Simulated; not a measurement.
# KAgSe: testing the settings of optics runs

Aim: run 4 optics inputs for KAgSe as typed, and read from each log whether it ends well.

Program: an electronic-structure code. Level of theory: plane waves, PAW; the settings change from run to run, as each input shows. These are calculated values, not measurements.

## (1) Starting point

The structure is tetragonal, space group P4/nmm (No. 129). The conventional cell has a = 4.510 Å, b = 4.510 Å, c = 7.689 Å, α = 90.00°, β = 90.00°, γ = 90.00°. K (site symmetry 4mm) has 5 Se at 3.32 to 3.42 Å and 4 Ag at 3.44 Å as nearest neighbours. Ag (site symmetry -4m2) is surrounded by 4 Se at 2.81 Å and 4 Ag at 3.19 Å. Se (site symmetry 4mm) is surrounded by 4 Ag at 2.81 Å and 5 K at 3.32 to 3.42 Å.

Coordinates:

```
CELL_PARAMETERS angstrom
4.50962 0.00000 0.00000
0.00000 4.50962 0.00000
0.00000 0.00000 7.68905
ATOMIC_POSITIONS crystal
K 0.00000 0.50000 0.66193
K 0.50000 0.00000 0.33807
Ag 0.00000 0.00000 0.00000
Ag 0.50000 0.50000 0.00000
Se 0.00000 0.50000 0.21707
Se 0.50000 0.00000 0.78293
```

The cell was relaxed beforehand with r2SCAN; those runs aren't shown.

For scale, an earlier run with the standard settings (PBE, 4×4×4, gaussian width 0.1 eV, scissors 0 eV) gave ε∞ 7.83 (xx, yy), 7.00 (zz); tallest peak of ε₂: 8.4 at 4.90 eV.

## (2) Input 1

Input file input.yaml:

```yaml
crystal:
  lattice:
    - [4.5096218011, 0.0, 0.0]
    - [0.0, 4.5096218011, 0.0]
    - [0.0, 0.0, 7.6890459002]
  atoms:
    - { symbol: K, position: [0.0, 0.5, 0.6619313499] }
    - { symbol: K, position: [0.5, 0.0, 0.3380686501] }
    - { symbol: Ag, position: [0.0, 0.0, 0.0] }
    - { symbol: Ag, position: [0.5, 0.5, 0.0] }
    - { symbol: Se, position: [0.0, 0.5, 0.2170669601] }
    - { symbol: Se, position: [0.5, 0.0, 0.7829330399] }
kpoints:
  mp_grid: { grid: [4, 4, 2] }
hamiltonian:
  xc: r2scan
scf:
  occupations: { method: fixed }
output:
  optics:
    e_range: [0.5, 10]
    de: 0.1
    sigma: 5
    scissors: 0
    scheme: fermi_dirac
    bands: { spectra_wanted_up_to: 10 }
```

The run is started by

```sh
> dft run input.yaml --threads 2 --pin off --max-ram 20275MiB --backend cpu --events-out ev --progress --plain --runs-dir out
```

Log:

```text
Engine: dft, x86_64-unknown-linux-gnu
Pseudopotentials: kind: paw
Pseudopotential: K, paw, valence charge 9, recommended cutoff 500 eV (meta_gga), K.paw
Pseudopotential: Ag, paw, valence charge 19, recommended cutoff 500 eV (meta_gga), Ag.paw
Pseudopotential: Se, paw, valence charge 16, recommended cutoff 500 eV (meta_gga), Se.paw
Functional definition: r2SCAN
  parameter k0 = 0.174
  parameter k1 = 0.065
  parameter a1 = 4.9479
  exchange = r2scan_x(k0 = k0, k1 = k1, a1 = a1)
  correlation = r2scan_c
Crystal: 6 atoms, lattice volume = 156.370 Å³
Basis set: ecut = 500 eV, 3969 PW (Γ), exchange–correlation on 144×144×240 points (64 copies of the dense FFT grid, shifted against one another)
Bands: 53, of which v1, the nominal top of the filled ones, is band 44 counted from 1 (43 counted from 0)
Symmetry: 16 space group operations
Space group: P4/nmm (ITA 129), of the structure as read, at distance tolerance 5.4e-5 Å
k-points: 12 of 32
Non-local potential: K, projectors of the file, l = 0: 3, l = 1: 2, l = 2: 2
Non-local potential: Ag, projectors of the file, l = 0: 3, l = 1: 2, l = 2: 2, l = 3: 1
Non-local potential: Se, projectors of the file, l = 0: 2, l = 1: 2, l = 2: 3, l = 3: 1
PAW form: soft (Blöchl's): semilocal exchange-correlation on the pseudo side does not see the compensation charge
PAW frozen core: K, regenerated for the run's functional (the file was generated under x = pbe(κ = 0.804, μ = 0.2195149727645171), c = pbe(β = 0.06672455060314922))
PAW frozen core: Ag, regenerated for the run's functional (the file was generated under x = pbe(κ = 0.804, μ = 0.2195149727645171), c = pbe(β = 0.06672455060314922))
PAW frozen core: Se, regenerated for the run's functional (the file was generated under x = pbe(κ = 0.804, μ = 0.2195149727645171), c = pbe(β = 0.06672455060314922))
PAW one-centre angular grid: K, 302 points (default); XC on 160 Gauss nodes
PAW one-centre angular grid: Ag, 590 points (default); XC on 160 Gauss nodes
PAW one-centre angular grid: Se, 590 points (default); XC on 160 Gauss nodes
Initial density: superposition of atomic densities (neutral atoms: chi_scale 0, normalization atom), corrected by the library's trained network
Initial wavefunctions: pseudopotential atomic-orbital guess
Functional: x = r2scan, c = r2scan; τ floored in thin density (d = 2e-4 eV/Å³)
SCF iter   1: F=—  HF=-29253.886624 eV  |F-HF|=—  |Δ(HF+E_count)|=         —  Δρ=6.89e-3  dr2=7.80e-2  dr2_τ=1.20e-2  ethr=1.77e-3  ⟨swp⟩=5.0  Hψ=1867  notcnv=0  defer=83
preconditioner: auto → Resta (q_TF=auto, 2.479 Å⁻¹)  ε∞=4.1  [insulator: Δε(μ)=1.017 eV  Ē_g=11.749 eV  n_scr=38 (ndim 8)  ℏωp=20.6 eV  f_vac=0.126  ε∞_Penn≈4.1]
SCF iter   2: F=—  HF=-29253.901576 eV  |F-HF|=—  |Δ(HF+E_count)|=   1.50e-2  Δρ=3.19e-3  dr2=1.26e-2  dr2_τ=1.56e-3  ethr=8.86e-5  ⟨swp⟩=2.0  Hψ=977  notcnv=0  defer=81
SCF iter   3: F=—  HF=-29253.901500 eV  |F-HF|=—  |Δ(HF+E_count)|=   7.60e-5  Δρ=1.22e-3  dr2=2.51e-3  dr2_τ=7.50e-5  ethr=1.43e-5  ⟨swp⟩=2.0  Hψ=683  notcnv=0  defer=84
SCF iter   4: F=—  HF=-29253.901418 eV  |F-HF|=—  |Δ(HF+E_count)|=   8.20e-5  Δρ=2.75e-4  dr2=1.02e-4  dr2_τ=5.09e-6  ethr=2.85e-6  ⟨swp⟩=2.0  Hψ=833  notcnv=0  defer=84
SCF iter   5: F=—  HF=-29253.901465 eV  |F-HF|=—  |Δ(HF+E_count)|=   4.65e-5  Δρ=4.15e-5  dr2=3.86e-6  dr2_τ=2.60e-7  ethr=1.16e-7  ⟨swp⟩=2.1  Hψ=873  notcnv=0  defer=80
SCF iter   6: F=—  HF=-29253.901493 eV  |F-HF|=—  |Δ(HF+E_count)|=   2.79e-5  Δρ=1.07e-5  dr2=1.77e-7  dr2_τ=8.98e-9  ethr=4.38e-9  ⟨swp⟩=2.0  Hψ=882  notcnv=0  defer=43
SCF iter   7: F=—  HF=-29253.901493 eV  |F-HF|=—  |Δ(HF+E_count)|=   1.05e-7  Δρ=4.62e-6  dr2=5.19e-8  dr2_τ=2.71e-9  ethr=2.01e-10  ⟨swp⟩=2.0  Hψ=1074  notcnv=0  defer=43
SCF iter   8: F=—  HF=-29253.901493 eV  |F-HF|=—  |Δ(HF+E_count)|=   4.06e-9  Δρ=1.62e-6  dr2=4.71e-9  dr2_τ=3.43e-10  ethr=5.90e-11  ⟨swp⟩=2.0  Hψ=1025  notcnv=0  defer=43
SCF iter   9: F=—  HF=-29253.901493 eV  |F-HF|=—  |Δ(HF+E_count)|=   2.18e-9  Δρ=4.96e-7  dr2=4.09e-10  dr2_τ=2.14e-11  ethr=5.35e-12  ⟨swp⟩=2.0  Hψ=1025  notcnv=0  defer=43
SCF iter  10: F=—  HF=-29253.901493 eV  |F-HF|=—  |Δ(HF+E_count)|=  2.87e-10  Δρ=1.12e-7  dr2=2.21e-11  dr2_τ=1.96e-12  ethr=1.00e-12  ⟨swp⟩=2.4  Hψ=823  notcnv=0  defer=43
SCF iter  11: F=-29253.901493 eV  HF=-29253.901493 eV  |F-HF|=7.28e-12  |Δ(HF+E_count)|=  2.55e-11  Δρ=2.96e-8  dr2=1.40e-12  dr2_τ=1.07e-13  ethr=1.00e-12  ⟨swp⟩=10.4  Hψ=2298  notcnv=0
SCF 1 converged in 11 iterations: F = -29253.901493 eV  dr2 = 1.40e-12
NSCF: frozen V_eff on 12 k-points
Optics k sum: 0 of 12 k-points
[...]
output.optics: what the bands over the 233 summed would add to eps1, eps2 and the energy-loss function is held between a lower and an upper bound (2 Lanczos steps). eps1, eps2 and their loss function (loss_summed_bands) are given on every row as the summed bands alone make them. Along an axis, on a row where the two bounds hold the loss function to about 1 % of the greater of itself and 0.5 % of |1/eps|, its cell (loss_completed) is given, with the completed eps1 and eps2 that it is formed of (a cell that is left empty reads nan in the table and null in the record). The two bounds hold it so along every axis on all 96 rows up to 10.000 eV. The run works to bound the rows up to 10.000 eV and no higher ones: a peak of the loss function over that energy may be left empty with no warning. To have the run work for it, set output.optics.bands.spectra_wanted_up_to to a higher energy. perfect_screening_sum, loss_f_sum_n_eff and, beside carriers, perfect_screening_limit are those of loss_summed_bands: over the bounded function the two sums would run over rows that are not all bounded, and lack what the bands left out lay past the top of the energy grid. Bounded is said of the bands left out alone, which are those that the basis at basis.ecutwfc holds: it says nothing of that cutoff, of the k-point mesh, of what the sum inside its cells errs by (eps2_relative_error), of the factors of all_electron_strengths, nor of how far the SCF is converged. The bands left out are taken at the k-points, and what their mean over the points' cells stands off that by is in neither bound: the run's estimate of it, which the test of a row counts in, is 0.01 % of |eps| at the most among the values given; where the mean stood off by over 0.5 % the points' spread read 0.1 to 3 times that
SCF converged after 11 iterations
Free energy (F): -29253.901493 eV
Harris-Foulkes:  -29253.901493 eV  (|F-HF|=7.28e-12)
Internal energy: -29253.901493 eV  (E = F + TS)
E sigma→0 (E₀):  -29253.901493 eV
Fermi energy:    7.725138 eV
--- Per-component energies (eV) ---
  E_band       = -1751.548121
  E_kinetic    = 1804.712104
  E_local      = -14872.625491  (includes V_loc(G=0)·N_el)
  E_nonlocal   = -998.104237
  E_hartree    = 6925.694819
  E_xc         = -820.902668
  E_vxc        = -1108.901449  (∫ρ·V_xc dr)
  E_paw        = -13275.254636  (= ΣΔE_a)
  E_vpaw       = -498.306109  (= ΣTr[D̂ρ^β])
  E_aug_tail   = -0.000297  (compensation charges beyond the density's cutoff)
  E_vtau       = 70.287775  (kinetic-family band-sum trace: ∫τ·v_τ [+ j·A + Jᵃ·Aᵃ] dr)
  E_ewald      = -8012.480553
  E_core_change = -4.940532  (= ΣΔE_core)
  E_smearing   = -0.000000  (= −TS)
  E_closure    = -0.000000  (closes the sum)
  Σ components = -29253.901493   (vs F -29253.901493, Δ=0.00e0)
--- Band table (eV; the first three rows and the last of 12) ---
  k-point 0: bands = ["-85.5625", "-85.5600", "-48.2247", "-48.2247", "-48.2188", "-48.2144", "-48.2005", "-48.2005", "-39.7256", "-39.7256", "-39.7199", "-39.7199", "-39.7198", "-39.7198", "-39.6978", "-39.6977", "-39.6976", "-39.6976", "-23.6361", "-23.6162", "-6.4797", "-6.4247", "-6.3965", "-6.3965", "-6.3222", "-6.3222", "-4.8729", "-4.5491", "3.0479", "3.2008", "3.3254", "3.3254", "3.5079", "4.2138", "4.2138", "4.5298", "4.8377", "5.1275", "5.2754", "6.3225", "6.3225", "7.1243", "7.7251", "7.7251", "8.6616", "10.8136", "11.6931", "12.1585", "12.9599", "12.9599", "13.3831", "14.1634", "14.7989"]
  k-point 1: bands = ["-85.5625", "-85.5600", "-48.2247", "-48.2247", "-48.2188", "-48.2144", "-48.2005", "-48.2005", "-39.7256", "-39.7256", "-39.7199", "-39.7199", "-39.7198", "-39.7198", "-39.6978", "-39.6977", "-39.6976", "-39.6976", "-23.6359", "-23.6164", "-6.4736", "-6.4618", "-6.3974", "-6.3974", "-6.3214", "-6.3214", "-4.7251", "-4.6450", "3.0573", "3.0762", "3.3333", "3.3333", "3.5080", "4.2151", "4.2151", "4.5336", "4.8377", "5.1113", "5.2754", "6.2960", "6.2960", "6.8003", "7.6997", "7.6997", "10.0016", "10.9563", "11.1938", "11.2930", "13.1866", "14.0003", "14.0003", "14.3303", "14.3303"]
  k-point 2: bands = ["-85.5621", "-85.5603", "-48.2213", "-48.2212", "-48.2181", "-48.2150", "-48.2042", "-48.2041", "-39.7256", "-39.7256", "-39.7199", "-39.7199", "-39.7199", "-39.7198", "-39.6977", "-39.6977", "-39.6976", "-39.6976", "-23.6318", "-23.6177", "-6.5364", "-6.4801", "-6.4115", "-6.3795", "-6.3517", "-6.3268", "-4.6922", "-4.4803", "3.3303", "3.3675", "3.3992", "3.4219", "3.7411", "4.0241", "4.1972", "4.4443", "4.6546", "4.8411", "4.9706", "5.2804", "6.6955", "6.8091", "7.0496", "7.5305", "9.8013", "11.1763", "11.8118", "12.6045", "12.7460", "12.9350", "13.1763", "14.7587", "14.9012"]
  k-point 11: bands = ["-85.5612", "-85.5612", "-48.2271", "-48.2271", "-48.2166", "-48.2166", "-48.1985", "-48.1985", "-39.7255", "-39.7255", "-39.7199", "-39.7199", "-39.7199", "-39.7199", "-39.6977", "-39.6977", "-39.6976", "-39.6976", "-23.6207", "-23.6207", "-6.4758", "-6.4758", "-6.4171", "-6.4171", "-6.3691", "-6.3691", "-4.5398", "-4.5398", "3.2094", "3.2094", "3.9666", "3.9666", "4.0466", "4.0466", "4.0631", "4.0631", "4.6115", "4.6115", "5.6372", "5.6372", "5.8595", "5.8595", "5.9676", "5.9676", "11.8294", "11.8294", "12.3125", "12.3125", "12.4470", "12.4470", "14.3818", "14.3818", "16.2334"]
```

Run time: 1.7 min. Hardware: 2 threads of AMD EPYC 7R13 (Zen 3), shared host; peak memory 2.1 GiB.

optics.tsv begins:

```
# eps_inf(xx yy zz) = 3.353686 3.353686 3.339060
# eps_inf_bands = all
# eps_inf_summed_bands(xx yy zz) = 3.340101 3.340101 3.325649
# eps_inf_completed(xx yy zz) = 3.353686 3.353686 3.339060
# eps2_relative_error = 0.0001
# eps_inf_relative_error = 0.0049
# f_sum_n_eff(xx yy zz) = 60.934742 60.934742 61.005274 of n_electrons = 88.000000
# n_bands = 233
# n_bands_set_by = photon_energy
# valid_up_to_ev = 10.435096
# least_direct_gap_ev = 9.364593e-1 at k(fractional) = 0.000000 0.000000 0.000000, k_point = 0, channel = 0, bands = 43 44 (counted from 0)
```

The dielectric function from optics.tsv (yy equals xx), one row in 3:

```tsv
E (eV)	ε₂ xx	ε₂ zz	ε₁ xx	ε₁ zz
0.50	0.13	0.13	3.33	3.32
0.80	0.21	0.21	3.33	3.31
1.10	0.29	0.29	3.31	3.30
1.40	0.37	0.37	3.30	3.28
1.70	0.45	0.44	3.28	3.26
2.00	0.52	0.52	3.25	3.24
2.30	0.60	0.59	3.22	3.21
2.60	0.67	0.66	3.19	3.18
2.90	0.74	0.73	3.16	3.14
3.20	0.81	0.80	3.12	3.11
3.50	0.87	0.86	3.08	3.07
3.80	0.93	0.92	3.03	3.02
4.10	0.99	0.98	2.99	2.98
4.40	1.05	1.04	2.94	2.93
4.70	1.10	1.09	2.89	2.88
5.00	1.16	1.14	2.83	2.83
5.30	1.20	1.19	2.78	2.77
5.60	1.25	1.23	2.72	2.72
5.90	1.29	1.27	2.67	2.66
6.20	1.32	1.31	2.61	2.60
6.50	1.36	1.34	2.55	2.55
6.80	1.39	1.37	2.49	2.49
7.10	1.41	1.40	2.43	2.43
7.40	1.44	1.42	2.37	2.37
7.70	1.46	1.44	2.31	2.31
8.00	1.48	1.46	2.25	2.25
8.30	1.49	1.48	2.19	2.19
8.60	1.50	1.49	2.13	2.13
8.90	1.51	1.50	2.07	2.08
9.20	1.52	1.50	2.01	2.02
9.50	1.52	1.51	1.96	1.97
9.80	1.52	1.51	1.90	1.91
```

Tallest peaks of ε₂ (mean of the periodic axes): 1.5 at 9.80 eV.

**Diagnosis.** The run ends without an error, but its result can't be used. A broadening of 5 eV washes out every line. Cure: take about 0.1 eV.

## (3) Input 2

Edit input.yaml of step 2 so:

```diff
@@ -15,3 +15,3 @@
 hamiltonian:
-  xc: r2scan
+  xc: pbe
 scf:
@@ -20,7 +20,7 @@
   optics:
-    e_range: [0.5, 10]
+    e_range: [2, 30]
     de: 0.1
-    sigma: 5
+    sigma: 0.03
     scissors: 0
-    scheme: fermi_dirac
-    bands: { spectra_wanted_up_to: 10 }
+    scheme: gaussian
+    bands: { spectra_wanted_up_to: 30 }
```

The run is started by

```sh
> dft run input.yaml --threads 2 --pin off --max-ram 20275MiB --backend cpu --events-out ev --progress --plain --runs-dir out
```

Log, cut to the lines that bear on the results:

```text
[...]
[... 1 set-up line as earlier in the session ...]
Pseudopotential: K, paw, valence charge 9, recommended cutoff 420 eV (normal), K.paw
Pseudopotential: Ag, paw, valence charge 19, recommended cutoff 420 eV (normal), Ag.paw
Pseudopotential: Se, paw, valence charge 16, recommended cutoff 420 eV (normal), Se.paw
Functional definition: PBE
[...]
Crystal: 6 atoms, lattice volume = 156.370 Å³
Basis set: ecut = 420 eV, 3033 PW (Γ)
Bands: 53, of which v1, the nominal top of the filled ones, is band 44 counted from 1 (43 counted from 0)
[... 2 set-up lines as earlier in the session ...]
k-points: 12 of 32
[...]
SCF iter   1: F=—  HF=-29198.799600 eV  |F-HF|=—  |Δ(HF+E_count)|=         —  Δρ=9.68e-4  dr2=2.15e-3  ethr=1.77e-3  ⟨swp⟩=4.8  Hψ=1854  notcnv=0  defer=82
[...]
SCF iter  10: F=-29198.801388 eV  HF=-29198.801388 eV  |F-HF|=7.28e-12  |Δ(HF+E_count)|=  1.16e-10  Δρ=6.09e-8  dr2=8.17e-12  ethr=1.00e-12  ⟨swp⟩=11.5  Hψ=2697  notcnv=0
[...]
NSCF: frozen V_eff on 12 k-points
[...]
SCF converged after 10 iterations
Free energy (F): -29198.801388 eV
[...]
E sigma→0 (E₀):  -29198.801388 eV
Fermi energy:    7.973641 eV
[...]
--- Band table (eV; the first three rows and the last of 12) ---
[...]
```

Run time: 62 s. Hardware: 2 threads of AMD EPYC 7R13 (Zen 3), shared host; peak memory 1.6 GiB.

From the head of optics.tsv:

```
# eps_inf(xx yy zz) = 7.820140 7.820140 6.999158
# eps_inf_bands = all
# eps_inf_summed_bands(xx yy zz) = 7.786107 7.786107 6.964994
# eps_inf_completed(xx yy zz) = 7.820140 7.820140 6.999158
# eps2_relative_error = 0.0019
# eps_inf_relative_error = 0.0038
# f_sum_n_eff(xx yy zz) = 50.715327 50.715327 50.795845 of n_electrons = 88.000000
# n_bands = 167
# n_bands_set_by = photon_energy
# valid_up_to_ev = 41.846381
# least_direct_gap_ev = 4.896743e-1 at k(fractional) = 0.000000 0.000000 0.000000, k_point = 0, channel = 0, bands = 43 44 (counted from 0)
```

The dielectric function from optics.tsv (yy equals xx), one row in 18 (narrow peaks fall between the rows):

```tsv
E (eV)	ε₂ xx	ε₂ zz	ε₁ xx	ε₁ zz
2.00	2.15	2.19	6.70	7.81
3.80	4.14	6.12	7.04	5.97
5.60	7.92	4.64	1.81	1.38
7.40	3.46	3.05	-1.82	-0.69
9.20	1.51	2.05	-0.09	-0.03
11.00	1.43	1.51	0.02	0.16
12.80	0.83	0.92	0.45	0.20
14.60	0.56	0.60	0.76	0.78
16.40	0.71	0.59	1.31	1.20
18.20	0.73	1.01	0.84	0.77
20.00	1.22	1.11	1.47	1.03
21.80	1.20	1.05	0.58	0.45
23.60	0.83	1.04	0.09	0.03
25.40	0.41	0.49	0.34	0.29
27.20	0.45	0.42	0.48	0.48
29.00	0.36	0.32	0.51	0.52
```

Tallest peaks of ε₂ (mean of the periodic axes): 7.9 at 4.20 eV, 8.7 at 4.90 eV, 8.0 at 5.10 eV. The range starts at 2.0 eV, above the onset, so lower lines are cut off.

[end of part 1 of 2]
